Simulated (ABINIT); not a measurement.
Li2O:

```
O Li
1.0
     0.00000    2.32685    2.32685
     2.32685    0.00000    2.32685
     2.32685    2.32685    0.00000
O Li
1 2
Cartesian
  0.0000 0.0000 0.0000
  1.1634 1.1634 1.1634
  3.4903 3.4903 3.4903
```

The cell comes from a database or a generator and needn't be the stable form of this composition.

Base run:

- Program: ABINIT 10.8.3 (patched build)
- Functional: PBEsol
- Potentials or basis: JTH PAW PBE v2.0
- Cutoff: 626 eV
- k mesh: 10 × 10 × 10
- Occupations: fermi-dirac, width 0.05 eV
- Spin: no spin polarisation

Its results: band gap on the k mesh 4.78 eV, indirect (least direct gap 4.98 eV); pressure -4.0 GPa.

After a change of settings the same cell gave: band gap on the k mesh 4.93 eV, indirect (least direct gap 5.08 eV); pressure -1.7 GPa. Which change was it?
A. functional from PBEsol to LDA; potentials or basis from JTH PAW PBE v2.0 to JTH PAW LDA v2.0
B. functional from PBEsol to PBE
C. functional from PBEsol to r2SCAN; cutoff from 626 eV to 762 eV; fine-grid cutoff from 1224.51 eV to 1360.57 eV

B.

PBE binds less tightly than PBEsol, so the same cell stands under more pressure.

Caveats: the PAW data sets were made with another functional, which shifts forces and pressure a little (some runs).

Wall times with 3 atoms in the input: LDA band structure, 29 s; PBE band structure, 32 s; PBEsol band structure, 37 s; r2SCAN band structure, 2.1 min. They ran on one thread of Arm Neoverse V2. Launch command: `abinit run.abi > log 2>&1`. Each time covers all that its run computed. The hosts were shared with other jobs, which can slow a run.
